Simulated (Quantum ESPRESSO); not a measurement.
# TaS2 in Quantum ESPRESSO: further runs, part 2 of 4

Quantum ESPRESSO 7.5. Earlier steps stand in the parts before.

## 3. Work function, PBE

File pw.in:

```
&CONTROL
  calculation = 'scf'
  prefix = 'pwscf'
  outdir = './tmp'
  pseudo_dir = './pseudo'
  tprnfor = .true.
  disk_io = 'low'
/
&SYSTEM
  ibrav = 0
  celldm(1) = 8
  nat = 6
  ntyp = 2
  ecutwfc = 58
  nbnd = 34
  occupations = 'smearing'
  smearing = 'mv'
  degauss = 0.00183747
/
&ELECTRONS
  conv_thr = 6d-09
  electron_maxstep = 150
  mixing_beta = 0.3
  mixing_mode = 'local-TF'
/
ATOMIC_SPECIES
S     32.0600 S.upf
Ta   180.9479 Ta.upf
CELL_PARAMETERS alat
  0.7913233156121   0.0000000000000   0.0000000000000
 -0.3956616578002   0.6853060939236   0.0000000000000
  0.0000000000000   0.0000000000000   5.6195730631059
ATOMIC_POSITIONS crystal
S      0.6666666667    0.3333333334    0.3152585120
Ta     0.0000000000    0.0000000000    0.3768390080
S      0.3333333333    0.6666666666    0.4384195040
S      0.6666666667    0.3333333334    0.5615804960
Ta     0.0000000000    0.0000000000    0.6231609920
S      0.3333333333    0.6666666666    0.6847414880
K_POINTS automatic
9 9 1 0 0 0
```

File pp_density.in:

```
&INPUTPP
  prefix = 'pwscf'
  outdir = './tmp'
  filplot = 'density.dat'
  plot_num = 0
/
&PLOT
  nfile = 1
  filepp(1) = 'density.dat'
  iflag = 3
  output_format = 6
  fileout = 'density.cube'
/
```

File pp_potential.in:

```
&INPUTPP
  prefix = 'pwscf'
  outdir = './tmp'
  filplot = 'potential.dat'
  plot_num = 11
/
&PLOT
  nfile = 1
  filepp(1) = 'potential.dat'
  iflag = 3
  output_format = 6
  fileout = 'potential.cube'
/
```

File pp_elf.in:

```
&INPUTPP
  prefix = 'pwscf'
  outdir = './tmp'
  filplot = 'elf.dat'
  plot_num = 8
/
&PLOT
  nfile = 1
  filepp(1) = 'elf.dat'
  iflag = 3
  output_format = 6
  fileout = 'elf.cube'
/
```

Potentials or basis: PseudoDojo 0.4.1 SR PBE standard.

On the command line:

```console
$ OMP_NUM_THREADS=1 mpirun -n 2 pw.x -nk 2 -in pw.in > pw.out
$ OMP_NUM_THREADS=1 mpirun -n 1 pp.x -in pp_density.in > pp_density.out
$ OMP_NUM_THREADS=1 mpirun -n 1 pp.x -in pp_potential.in > pp_potential.out
$ OMP_NUM_THREADS=1 mpirun -n 1 pp.x -in pp_elf.in > pp_elf.out
```

pw.out:

```text
This program is part of the open-source Quantum ESPRESSO suite
     for quantum simulation of materials; please cite
         "P. Giannozzi et al., J. Phys.:Condens. Matter 21 395502 (2009);
         "P. Giannozzi et al., J. Phys.:Condens. Matter 29 465901 (2017);
         "P. Giannozzi et al., J. Chem. Phys. 152 154105 (2020);
     in publications or presentations arising from this work. More details at

     Message from routine setup:
     using ibrav=0 with symmetry is DISCOURAGED, use correct ibrav instead

     K-points division:     npool     =       2
     Subspace diagonalization in iterative solution of the eigenvalue problem:
     a serial algorithm will be used

     G-vector sticks info
     --------------------
     sticks:   dense  smooth     PW     G-vecs:    dense   smooth      PW
     Sum         649     649    199                93253    93253   14969

     Using Slab Decomposition

     bravais-lattice index     =            0
     lattice parameter (alat)  =       8.0000  a.u.
     unit-cell volume          =    1560.3134 (a.u.)^3
     number of atoms/cell      =            6
     number of atomic types    =            2
     number of electrons       =        50.00
     number of Kohn-Sham states=           34
     kinetic-energy cutoff     =      58.0000  Ry
     charge density cutoff     =     232.0000  Ry
     scf convergence threshold =      6.0E-09
     mixing beta               =       0.3000
     number of iterations used =            8  local-TF  mixing
     Exchange-correlation= PBE
                           (   1   4   3   4   0   0   0)

[... 81 lines left out ...]
     iteration #  1     ecut=    58.00 Ry     beta= 0.30
     Davidson diagonalization with overlap
     ethr =  1.00E-02,  avg # of iterations =  4.4

     Threshold (ethr) on eigenvalues was too large:
     Diagonalizing with lowered threshold

     Davidson diagonalization with overlap
     ethr =  5.17E-04,  avg # of iterations =  3.0

     total energy              =    -349.18417543 Ry
     estimated scf accuracy    <       0.27632497 Ry
[... 122 lines left out ...]
     iteration # 17     ecut=    58.00 Ry     beta= 0.30
     Davidson diagonalization with overlap
     ethr =  5.45E-11,  avg # of iterations =  2.0

     End of self-consistent calculation

          k = 0.0000 0.0000 0.0000 ( 11647 PWs)   bands (ev):

   -66.1378 -66.1378 -32.6128 -32.6127 -32.5751 -32.5751 -32.5751 -32.5751
   -12.4171 -12.2784 -10.7507 -10.5101  -4.0222  -3.3930  -1.5931  -1.5931
    -1.5786  -1.5786  -0.3966   0.6630   1.7716   1.7716   1.8401   1.8401
     2.6743   2.6743   2.6887   2.6887   3.1446   3.6678   6.8744   6.8744
     7.0833   7.0833
[... 83 lines left out ...]
   -66.1230 -66.1230 -32.7847 -32.7847 -32.7846 -32.7846 -32.5454 -32.5454
   -10.3249 -10.3249 -10.2662 -10.2662  -3.0534  -2.8980  -2.8980  -2.8864
    -2.7941  -2.7941  -1.0686  -1.0686  -0.9459  -0.9267  -0.9267  -0.6556
     3.8571   3.8991   4.2965   4.2965   4.6351   4.6351   7.0310   7.0310
     7.4862   7.4862

     the Fermi energy is     2.6090 ev

!    total energy              =    -349.14727561 Ry
     estimated scf accuracy    <          2.1E-09 Ry
     smearing contrib. (-TS)   =       0.00000428 Ry
     internal energy E=F+TS    =    -349.14727988 Ry

     The total energy is F=E-TS. E is the sum of the following terms:
     one-electron contribution =   -2111.53828320 Ry
     hartree contribution      =    1060.05756598 Ry
     xc contribution           =     -84.85125854 Ry
     ewald contribution        =     787.18469587 Ry

     convergence has been achieved in  17 iterations

     Forces acting on atoms (cartesian axes, Ry/au):

     atom    1 type  1   force =     0.00000000    0.00000000   -0.05366268
     atom    2 type  2   force =     0.00000000    0.00000000    0.00056784
     atom    3 type  1   force =     0.00000000    0.00000000    0.04817764
     atom    4 type  1   force =     0.00000000    0.00000000   -0.04817764
     atom    5 type  2   force =     0.00000000    0.00000000   -0.00056784
     atom    6 type  1   force =     0.00000000   -0.00000000    0.05366268

     Total force =     0.101991     Total SCF correction =     0.000072

=------------------------------------------------------------------------------=
   JOB DONE.
=------------------------------------------------------------------------------=
```

pp_density.out:

```text
This program is part of the open-source Quantum ESPRESSO suite
     for quantum simulation of materials; please cite
         "P. Giannozzi et al., J. Phys.:Condens. Matter 21 395502 (2009);
         "P. Giannozzi et al., J. Phys.:Condens. Matter 29 465901 (2017);
         "P. Giannozzi et al., J. Chem. Phys. 152 154105 (2020);
     in publications or presentations arising from this work. More details at

     IMPORTANT: XC functional enforced from input :
     Exchange-correlation= PBE
                           (   1   4   3   4   0   0   0)
     Any further DFT definition will be discarded
     Please, verify this is what you really want

     G-vector sticks info
     --------------------
     sticks:   dense  smooth     PW     G-vecs:    dense   smooth      PW
     Sum         649     649    199                93253    93253   14969

     Using Slab Decomposition

     Calling punch_plot, plot_num =   0
     Writing data to file  density.dat
     Reading data from file  density.dat

     Writing data to be plotted to file density.cube
     Plot Type: 3D                     Output format: Gaussian cube

=------------------------------------------------------------------------------=
   JOB DONE.
=------------------------------------------------------------------------------=
```

Wall time 82 s (2 MPI ranks of Arm Neoverse V1, shared host); peak memory 0.44 GiB.

What came out:

```yaml
Free_energy: -4750.3907 eV
Largest_force: 1.380 eV/Å
Band_gap_on_the_k_mesh: none (metal or under the smearing width)
Work_function_of_the_upper_face: 5.14 eV
Work_function_of_the_lower_face: 5.14 eV
```

Forces on the atoms (eV/Å):
```
S    0.000  0.000 -1.380
Ta   0.000  0.000  0.015
S    0.000  0.000  1.239
S    0.000  0.000 -1.239
Ta   0.000  0.000 -0.015
S    0.000  0.000  1.380
```

Levels at points of the mesh, in eV from the Fermi level:
```
           k point  band 22  band 23  band 24  band 25  band 26  band 27
(0.00, 0.00, 0.00)    -0.84    -0.77    -0.77     0.07     0.07     0.08
```

## 4. Work function, PBE

pw.in: that of step 3 with these lines changed.

```diff
@@ -17,3 +17,3 @@
   smearing = 'mv'
-  degauss = 0.00183747
+  degauss = 0.00367493
 /
```

pp_density.in is that of step 3.

pp_potential.in is that of step 3.

pp_elf.in is that of step 3.

Potentials or basis: PseudoDojo 0.4.1 SR PBE standard.

On the command line:

```console
$ OMP_NUM_THREADS=1 mpirun -n 2 pw.x -nk 2 -in pw.in > pw.out
$ OMP_NUM_THREADS=1 mpirun -n 1 pp.x -in pp_density.in > pp_density.out
$ OMP_NUM_THREADS=1 mpirun -n 1 pp.x -in pp_potential.in > pp_potential.out
$ OMP_NUM_THREADS=1 mpirun -n 1 pp.x -in pp_elf.in > pp_elf.out
```

pw.out:

```text
This program is part of the open-source Quantum ESPRESSO suite
     for quantum simulation of materials; please cite
         "P. Giannozzi et al., J. Phys.:Condens. Matter 21 395502 (2009);
         "P. Giannozzi et al., J. Phys.:Condens. Matter 29 465901 (2017);
         "P. Giannozzi et al., J. Chem. Phys. 152 154105 (2020);
     in publications or presentations arising from this work. More details at

     Message from routine setup:
     using ibrav=0 with symmetry is DISCOURAGED, use correct ibrav instead

     K-points division:     npool     =       2
     Subspace diagonalization in iterative solution of the eigenvalue problem:
     a serial algorithm will be used

     G-vector sticks info
     --------------------
     sticks:   dense  smooth     PW     G-vecs:    dense   smooth      PW
     Sum         649     649    199                93253    93253   14969

     Using Slab Decomposition

     bravais-lattice index     =            0
     lattice parameter (alat)  =       8.0000  a.u.
     unit-cell volume          =    1560.3134 (a.u.)^3
     number of atoms/cell      =            6
     number of atomic types    =            2
     number of electrons       =        50.00
     number of Kohn-Sham states=           34
     kinetic-energy cutoff     =      58.0000  Ry
     charge density cutoff     =     232.0000  Ry
     scf convergence threshold =      6.0E-09
     mixing beta               =       0.3000
     number of iterations used =            8  local-TF  mixing
     Exchange-correlation= PBE
                           (   1   4   3   4   0   0   0)

     celldm(1)=   8.000000  celldm(2)=   0.000000  celldm(3)=   0.000000
     celldm(4)=   0.000000  celldm(5)=   0.000000  celldm(6)=   0.000000

     crystal axes: (cart. coord. in units of alat)
               a(1) = (   0.791323   0.000000   0.000000 )
               a(2) = (  -0.395662   0.685306   0.000000 )
               a(3) = (   0.000000   0.000000   5.619573 )

     reciprocal axes: (cart. coord. in units 2 pi/alat)
               b(1) = (  1.263706  0.729601 -0.000000 )
               b(2) = (  0.000000  1.459202  0.000000 )
               b(3) = (  0.000000 -0.000000  0.177949 )

     PseudoPot. # 1 for S  read from file:
     S.upf
     Pseudo is Norm-conserving + core correction, Zval =  6.0
     Generated using ONCVPSP code by D. R. Hamann
     Using radial grid of 1146 points,  6 beta functions with:
                l(1) =   0
[... 34 lines left out ...]
         6        S      tau(   6) = (   0.0000000   0.4568707   3.8479548  )

     number of k points=    12  Marzari-Vanderbilt smearing, width (Ry)=  0.0037
                       cart. coord. in units 2pi/alat
        k(    1) = (   0.0000000   0.0000000   0.0000000), wk =   0.0246914
        k(    2) = (   0.0000000   0.1621336   0.0000000), wk =   0.1481481
        k(    3) = (   0.0000000   0.3242671   0.0000000), wk =   0.1481481
        k(    4) = (   0.0000000   0.4864007   0.0000000), wk =   0.1481481
        k(    5) = (   0.0000000   0.6485342   0.0000000), wk =   0.1481481
        k(    6) = (   0.1404118   0.2432003   0.0000000), wk =   0.1481481
        k(    7) = (   0.1404118   0.4053339   0.0000000), wk =   0.2962963
        k(    8) = (   0.1404118   0.5674674   0.0000000), wk =   0.2962963
        k(    9) = (   0.1404118   0.7296010   0.0000000), wk =   0.1481481
        k(   10) = (   0.2808235   0.4864007   0.0000000), wk =   0.1481481
        k(   11) = (   0.2808235   0.6485342   0.0000000), wk =   0.2962963
        k(   12) = (   0.4212353   0.7296010   0.0000000), wk =   0.0493827

     Dense  grid:    93253 G-vectors     FFT dimensions: (  32,  32, 225)

     Initial potential from superposition of free atoms

     starting charge      49.9980, renormalised to      50.0000

     negative rho (up, down):  3.434E-05 0.000E+00
     Starting wfcs are   36 randomized atomic wfcs

     Self-consistent Calculation

     iteration #  1     ecut=    58.00 Ry     beta= 0.30
     Davidson diagonalization with overlap
     ethr =  1.00E-02,  avg # of iterations =  4.4

     Threshold (ethr) on eigenvalues was too large:
     Diagonalizing with lowered threshold

     Davidson diagonalization with overlap
     ethr =  5.18E-04,  avg # of iterations =  3.0

     total energy              =    -349.18411543 Ry
     estimated scf accuracy    <       0.27681417 Ry
[... 133 lines left out ...]
     iteration # 18     ecut=    58.00 Ry     beta= 0.30
     Davidson diagonalization with overlap
     ethr =  1.46E-11,  avg # of iterations =  2.1

     End of self-consistent calculation

          k = 0.0000 0.0000 0.0000 ( 11647 PWs)   bands (ev):

   -66.1382 -66.1382 -32.6127 -32.6126 -32.5756 -32.5756 -32.5756 -32.5756
   -12.4159 -12.2774 -10.7495 -10.5088  -4.0211  -3.3922  -1.5925  -1.5925
    -1.5780  -1.5780  -0.3954   0.6642   1.7729   1.7729   1.8413   1.8413
     2.6745   2.6745   2.6889   2.6889   3.1452   3.6687   6.8753   6.8753
     7.0840   7.0840
[... 83 lines left out ...]
   -66.1234 -66.1234 -32.7852 -32.7852 -32.7851 -32.7851 -32.5453 -32.5453
   -10.3226 -10.3226 -10.2660 -10.2660  -3.0523  -2.8964  -2.8964  -2.8855
    -2.7939  -2.7939  -1.0672  -1.0672  -0.9448  -0.9260  -0.9260  -0.6543
     3.8573   3.8993   4.2969   4.2969   4.6354   4.6354   7.0314   7.0314
     7.4867   7.4867

     the Fermi energy is     2.6249 ev

!    total energy              =    -349.14728046 Ry
     estimated scf accuracy    <          3.9E-10 Ry
     smearing contrib. (-TS)   =      -0.00001765 Ry
     internal energy E=F+TS    =    -349.14726281 Ry

     The total energy is F=E-TS. E is the sum of the following terms:
     one-electron contribution =   -2111.53924926 Ry
     hartree contribution      =    1060.05887274 Ry
     xc contribution           =     -84.85158217 Ry
     ewald contribution        =     787.18469587 Ry

     convergence has been achieved in  18 iterations

     Forces acting on atoms (cartesian axes, Ry/au):

     atom    1 type  1   force =     0.00000000    0.00000000   -0.05363682
     atom    2 type  2   force =     0.00000000    0.00000000    0.00049891
     atom    3 type  1   force =     0.00000000    0.00000000    0.04809692
     atom    4 type  1   force =     0.00000000    0.00000000   -0.04809692
     atom    5 type  2   force =     0.00000000   -0.00000000   -0.00049891
     atom    6 type  1   force =     0.00000000   -0.00000000    0.05363682

     Total force =     0.101887     Total SCF correction =     0.000070

=------------------------------------------------------------------------------=
   JOB DONE.
=------------------------------------------------------------------------------=
```

It took 87 s on 2 MPI ranks of Arm Neoverse V1, shared host; peak memory 0.44 GiB.

What came out:

* Free energy: -4750.3908 eV
* Largest force: 1.379 eV/Å
* Band gap on the k mesh: none (metal or under the smearing width)
* Work function of the upper face: 5.12 eV
* Work function of the lower face: 5.12 eV

Forces in eV/Å, atoms in the order of the input:
```
S    0.000  0.000 -1.379
Ta   0.000  0.000  0.013
S    0.000  0.000  1.237
S    0.000  0.000 -1.237
Ta   0.000  0.000 -0.013
S    0.000  0.000  1.379
```

Levels at points of the mesh, in eV from the Fermi level:
| k point | band 20 | band 21 | band 22 | band 23 | band 24 | band 25 | band 26 | band 27 | band 28 | band 29 |
| --- | --- | --- | --- | --- | --- | --- | --- | --- | --- | --- |
| (0.00, 0.00, 0.00) | -1.96 | -0.85 | -0.85 | -0.78 | -0.78 | 0.05 | 0.05 | 0.06 | 0.06 | 0.52 |

(Continued in part 3 of 4.)
